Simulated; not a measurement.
# MoSe2: relaxation of cell and atoms with revPBE+D4

Aim: the relaxation of cell and atoms of MoSe2 with revPBE+D4.

Everything below comes from runs of the program. Logs are shortened: lines on timing, memory, paths and dates and some standing lists are left out, and cuts for length are marked.

## 1. The slab as given

The cell holds a slab with vacuum, 12 atoms: a = 3.321 Å, b = 3.321 Å, c = 36.044 Å, α = 90.00°, β = 90.00°, γ = 120.00°.

## 2. Relaxation of cell and atoms, revPBE+D4

Contents of input.yaml:

```yaml
crystal:
  lattice:
    - [3.3211509288, 0.0, 0.0]
    - [-1.6605754644, 2.8762010742, 0.0]
    - [0.0, 0.0, 36.0444960177]
  atoms:
    - { symbol: Mo, position: [0.3333333333, 0.6666666667, 0.09443561] }
    - { symbol: Mo, position: [0.3333333333, 0.6666666667, 0.71745769] }
    - { symbol: Mo, position: [0.6666666667, 0.3333333333, 0.28254231] }
    - { symbol: Mo, position: [0.6666666667, 0.3333333333, 0.90556439] }
    - { symbol: Se, position: [0.6666666667, 0.3333333333, 0.04853547] }
    - { symbol: Se, position: [0.6666666667, 0.3333333333, 0.67161691] }
    - { symbol: Se, position: [0.3333333333, 0.6666666667, 0.2366364] }
    - { symbol: Se, position: [0.3333333333, 0.6666666667, 0.85966561] }
    - { symbol: Se, position: [0.6666666667, 0.3333333333, 0.14033439] }
    - { symbol: Se, position: [0.6666666667, 0.3333333333, 0.7633636] }
    - { symbol: Se, position: [0.3333333333, 0.6666666667, 0.32838309] }
    - { symbol: Se, position: [0.3333333333, 0.6666666667, 0.95146453] }
hamiltonian:
  xc: revpbe
  pseudopotentials: { kind: paw }
  dispersion: d4
kpoints:
  mp_grid: { grid: [9, 9, 1] }
scf:
  occupations: { method: fermi_dirac, width: 0.05 }
output:
  forces: true
  stress: true
  eigenvalues: true
  write_density: true
  write_potential: true
  elf: true
  volumetric_format: npy
relax:
  f_tol: 0.01
  max_steps: 40
  cell: { stress_tol: 0.05 }
```

Potentials or basis: built-in PAW.

Command:

```bash
> dft run input.yaml --threads 4 --pin off --max-ram 11264MiB --backend cpu --events-out ev --progress --plain --runs-dir out
```

Output:

```text
Warning: RAYON_NUM_THREADS=4 ignored (pool sized by the plan → 4); use --threads N
Engine: dft, x86_64-unknown-linux-gnu
Pseudopotentials: kind: paw
Pseudopotential: Mo, paw, valence charge 14, recommended cutoff 420 eV (normal), Mo.paw
Pseudopotential: Se, paw, valence charge 16, recommended cutoff 420 eV (normal), Se.paw
Functional definition: revPBE
  parameter kappa = 1.245
  parameter beta = 0.06672455060314922
  exchange = pbe_x(kappa = kappa, mu = beta*pi^2/3)
  correlation = pbe_c(beta = beta)
Crystal: 12 atoms, lattice volume = 344.308 Å³
Basis set: ecut = 420 eV, 6841 PW (Γ), exchange–correlation on 48×48×486 points (8 copies of the dense FFT grid, shifted against one another)
[... 152 lines left out ...]
  k-point 1: bands = ["-52.6657", "-52.6657", "-52.6635", "-52.6635", "-39.2865", "-39.2865", "-39.2860", "-39.2860", "-39.2860", "-39.2859", "-39.2855", "-39.2854", "-39.2765", "-39.2765", "-39.2760", "-39.2760", "-39.2519", "-39.2519", "-39.2517", "-39.2517", "-39.2517", "-39.2517", "-39.2512", "-39.2511", "-39.2511", "-39.2509", "-39.2507", "-39.2505", "-39.2419", "-39.2419", "-39.2418", "-39.2418", "-39.2380", "-39.2378", "-39.2360", "-39.2357", "-39.2276", "-39.2276", "-39.2086", "-39.2086", "-39.2085", "-39.2085", "-39.1911", "-39.1911", "-26.8329", "-26.8328", "-26.8311", "-26.8310", "-26.6672", "-26.6672", "-26.6626", "-26.6626", "-26.6412", "-26.6412", "-26.6366", "-26.6366", "-6.2654", "-6.1644", "-6.0224", "-5.8976", "-5.3764", "-5.1851", "-5.0074", "-4.8899", "2.1534", "2.4637", "2.9012", "3.3228", "4.9458", "5.4840", "5.5712", "5.5960", "5.6178", "5.6255", "6.0198", "6.1850", "6.2027", "6.2243", "6.2285", "6.3060", "6.7203", "6.7533", "6.7851", "6.7985", "7.0230", "7.0498", "7.1481", "7.4430", "7.5175", "8.1084", "8.1870", "8.2204", "10.6405", "10.6552", "10.6739", "10.6845", "10.6865", "10.8060", "10.8353", "10.8564", "10.8618", "10.9403", "11.0461", "11.1600", "11.2500", "11.3268", "11.3735", "11.3938", "12.9224", "13.3428", "14.7632"]
  k-point 2: bands = ["-52.6580", "-52.6580", "-52.6558", "-52.6558", "-39.2864", "-39.2864", "-39.2860", "-39.2859", "-39.2846", "-39.2846", "-39.2841", "-39.2840", "-39.2765", "-39.2765", "-39.2746", "-39.2746", "-39.2521", "-39.2520", "-39.2520", "-39.2519", "-39.2518", "-39.2516", "-39.2516", "-39.2513", "-39.2511", "-39.2506", "-39.2497", "-39.2497", "-39.2424", "-39.2424", "-39.2420", "-39.2420", "-39.2373", "-39.2372", "-39.2352", "-39.2350", "-39.2269", "-39.2269", "-39.2090", "-39.2090", "-39.2086", "-39.2086", "-39.1904", "-39.1904", "-26.8142", "-26.8141", "-26.8124", "-26.8124", "-26.7518", "-26.7518", "-26.7470", "-26.7470", "-26.6605", "-26.6605", "-26.6559", "-26.6559", "-5.7754", "-5.6835", "-5.5514", "-5.4279", "-5.0677", "-4.8984", "-4.7493", "-4.6538", "2.6568", "2.9241", "3.3145", "3.7277", "4.4402", "4.5412", "4.5813", "4.7074", "4.7306", "4.9464", "5.1751", "5.2546", "6.1392", "6.1763", "6.2186", "6.2417", "6.6045", "6.6168", "6.6549", "6.6878", "6.7003", "6.7096", "6.9232", "7.1982", "7.3284", "7.4492", "7.4591", "7.4654", "9.8136", "9.9618", "10.1674", "10.3660", "10.3841", "10.4620", "10.5119", "10.5840", "10.6812", "10.8028", "11.0187", "11.1935", "11.5876", "11.7106", "11.8309", "11.9092", "13.5928", "13.9887", "15.4270"]
  k-point 11: bands = ["-52.6394", "-52.6394", "-52.6373", "-52.6373", "-39.2843", "-39.2843", "-39.2835", "-39.2835", "-39.2831", "-39.2830", "-39.2830", "-39.2830", "-39.2740", "-39.2740", "-39.2736", "-39.2736", "-39.2536", "-39.2533", "-39.2527", "-39.2527", "-39.2522", "-39.2516", "-39.2513", "-39.2513", "-39.2491", "-39.2491", "-39.2488", "-39.2488", "-39.2432", "-39.2432", "-39.2426", "-39.2426", "-39.2357", "-39.2357", "-39.2334", "-39.2334", "-39.2253", "-39.2253", "-39.2099", "-39.2099", "-39.2092", "-39.2092", "-39.1888", "-39.1888", "-26.8470", "-26.8470", "-26.8420", "-26.8420", "-26.8121", "-26.8121", "-26.8074", "-26.8074", "-26.7690", "-26.7690", "-26.7674", "-26.7674", "-4.0944", "-4.0944", "-4.0696", "-4.0696", "-4.0443", "-4.0443", "-3.9929", "-3.9929", "2.8249", "2.9034", "3.0029", "3.0758", "3.3434", "3.3434", "3.4309", "3.4309", "3.8592", "3.9955", "4.1277", "4.2126", "4.3395", "4.3395", "4.6237", "4.6237", "4.9568", "4.9568", "5.2894", "5.2894", "5.9295", "5.9295", "6.0939", "6.0939", "8.0054", "8.0728", "8.1609", "8.2316", "9.7304", "9.7304", "9.7419", "9.7419", "10.1012", "10.4190", "10.8167", "11.1557", "11.2142", "11.2142", "11.2681", "11.2681", "12.5305", "12.5305", "12.6237", "12.6237", "14.1255", "14.5931", "15.1808"]
--- Relaxed structure (5 steps of the walk, 5 accepted, 1 SCFs on fresh bases) ---
  F+E_penalty+E_count = -63648.10207238 eV   max|allowed force component| = 1.990e-3 eV/Å   (the final SCF, on the basis selected at the relaxed cell)
  cell:  # Å, volume = 314.9317 Å³
    - [3.2685264788025865, -3.3766176334183616e-33, -3.043100564055248e-17]
    - [-1.6342632394012933, 2.8306269635851398, 1.5215502820276243e-17]
    - [-3.3026811642401604e-16, -3.703852818718839e-32, 34.03938554175216]
  atoms:
    - { symbol: Mo, position: [0.33333333333333326, 0.6666666666666665, 0.0921490858067764] }
    - { symbol: Mo, position: [0.33333333333333326, 0.6666666666666665, 0.72353098394364] }
    - { symbol: Mo, position: [0.6666666666666665, 0.33333333333333326, 0.2764690160563598] }
    - { symbol: Mo, position: [0.6666666666666666, 0.33333333333333326, 0.9078509141932233] }
    - { symbol: Se, position: [0.6666666666666665, 0.33333333333333326, 0.042908116147439924] }
    - { symbol: Se, position: [0.6666666666666666, 0.33333333333333326, 0.6742338236455419] }
    - { symbol: Se, position: [0.3333333333333332, 0.6666666666666665, 0.22720651036349432] }
    - { symbol: Se, position: [0.33333333333333326, 0.6666666666666665, 0.8586109006990348] }
    - { symbol: Se, position: [0.6666666666666665, 0.33333333333333326, 0.14138909930096483] }
    - { symbol: Se, position: [0.6666666666666666, 0.33333333333333326, 0.7727934896365054] }
    - { symbol: Se, position: [0.33333333333333326, 0.6666666666666665, 0.32576617635445787] }
    - { symbol: Se, position: [0.33333333333333326, 0.6666666666666665, 0.9570918838525597] }
```

rho_z.tsv:

```text
# z_ang	rho[e/angstrom^3]
# format = dft-planar-average/11
# lattice	3.268526479	-0.000000000	-0.000000000
# lattice	-1.634263239	2.830626964	0.000000000
# lattice	-0.000000000	-0.000000000	34.039385542
# sites	12
# site	42	-0.000000000	1.887084642	3.136698259
# site	42	-0.000000000	1.887084642	24.628550114
# site	42	1.634263239	0.943542321	9.410835428
# site	42	1.634263239	0.943542321	30.902687283
# site	34	1.634263239	0.943542321	1.460565908
# site	34	1.634263239	0.943542321	22.950505068
# site	34	-0.000000000	1.887084642	7.733970004
# site	34	-0.000000000	1.887084642	29.226587479
# site	34	1.634263239	0.943542321	4.812798063
# site	34	1.634263239	0.943542321	26.305415538
# site	34	-0.000000000	1.887084642	11.088880473
# site	34	-0.000000000	1.887084642	32.578819633
0.000000	7.037960e-2
0.141831	7.674136e-2
0.283662	9.576027e-2
0.425492	1.298929e-1
0.567323	1.799144e-1
0.709154	2.513576e-1
[... 232 lines left out ...]
33.755724	9.576027e-2
33.897555	7.674136e-2
```

v_z.tsv:

```text
# z_ang	v_es[eV]	v_tot_of_output_density[eV]	v_es_of_output_density[eV]
# format = dft-planar-average/11
# xc	revpbe
# density_cutoff_ev	1680
# datasets	Mo=:simpson_from_first_knot:soft:shift=242755	Se=:simpson_from_first_knot:soft:shift=399694
# lattice	3.268526479	-0.000000000	-0.000000000
# lattice	-1.634263239	2.830626964	0.000000000
# lattice	-0.000000000	-0.000000000	34.039385542
# sites	12
# site	42	-0.000000000	1.887084642	3.136698259
# site	42	-0.000000000	1.887084642	24.628550114
# site	42	1.634263239	0.943542321	9.410835428
# site	42	1.634263239	0.943542321	30.902687283
# site	34	1.634263239	0.943542321	1.460565908
# site	34	1.634263239	0.943542321	22.950505068
# site	34	-0.000000000	1.887084642	7.733970004
# site	34	-0.000000000	1.887084642	29.226587479
# site	34	1.634263239	0.943542321	4.812798063
# site	34	1.634263239	0.943542321	26.305415538
# site	34	-0.000000000	1.887084642	11.088880473
# site	34	-0.000000000	1.887084642	32.578819633
0.000000	1.193132e1	5.849580e0	1.193137e1
0.141831	1.180288e1	5.566472e0	1.180292e1
0.283662	1.138881e1	4.684001e0	1.138886e1
0.425492	1.058825e1	3.218717e0	1.058830e1
0.567323	9.123074e0	9.767822e-1	9.123121e0
0.709154	7.202292e0	-1.790079e0	7.202338e0
[... 232 lines left out ...]
33.755724	1.138881e1	4.684001e0	1.138886e1
33.897555	1.180288e1	5.566472e0	1.180292e1
```

Run time: 43 s. Hardware: 4 threads of Intel Xeon Platinum 8375C at 2.90GHz (Ice Lake), shared host; peak memory 1.3 GiB.

What came out:

```
Free energy                            : -63648.1021 eV
Relaxed volume                         : 26.24 Å³/atom
Relaxed cell                           : a = 3.269 Å, b = 3.269 Å, c = 34.039 Å, α = 90.00°, β = 90.00°, γ = 120.00°
Space group after relaxing (to 0.05 Å) : P-3m1 (No. 164)
Energy gained by relaxing              : 25.1 meV/atom
Ionic steps                            : 6
Band gap on the k mesh                 : 0.90 eV, indirect (least direct gap 1.50 eV)
```

Step by step:
| step | energy change (eV) | largest force (eV/Å) | volume (Å³) |
| --- | --- | --- | --- |
| 1 | 0.0000 | 0.2520 | 344.31 |
| 2 | -0.1544 | 0.3986 | 313.74 |
| 3 | -0.2879 | 0.2333 | 314.39 |
| 4 | -0.3038 | 0.0397 | 314.64 |
| 5 | -0.3042 | 0.0020 | 314.93 |
| 6 | -0.3010 | 0.0020 | 314.93 |

Final structure:
```yaml
crystal:
  lattice:
    - [3.26853, 0.00000, 0.00000]
    - [-1.63426, 2.83063, 0.00000]
    - [0.00000, 0.00000, 34.03939]
  atoms:
    - { symbol: Mo, position: [0.33333, 0.66667, 0.09215] }
    - { symbol: Mo, position: [0.33333, 0.66667, 0.72353] }
    - { symbol: Mo, position: [0.66667, 0.33333, 0.27647] }
    - { symbol: Mo, position: [0.66667, 0.33333, 0.90785] }
    - { symbol: Se, position: [0.66667, 0.33333, 0.04291] }
    - { symbol: Se, position: [0.66667, 0.33333, 0.67423] }
    - { symbol: Se, position: [0.33333, 0.66667, 0.22721] }
    - { symbol: Se, position: [0.33333, 0.66667, 0.85861] }
    - { symbol: Se, position: [0.66667, 0.33333, 0.14139] }
    - { symbol: Se, position: [0.66667, 0.33333, 0.77279] }
    - { symbol: Se, position: [0.33333, 0.66667, 0.32577] }
    - { symbol: Se, position: [0.33333, 0.66667, 0.95709] }
```

Caveat: odd divisions of the mesh miss points on the zone boundary, where band edges often lie, so the gap on the mesh can be too wide; the plane-wave basis is chosen anew once the cell has moved, so the energies of steps on either side of that aren't comparable; the PAW data sets come from PBE, with cores solved anew for the run's functional, which leaves a small shift of forces and pressure.
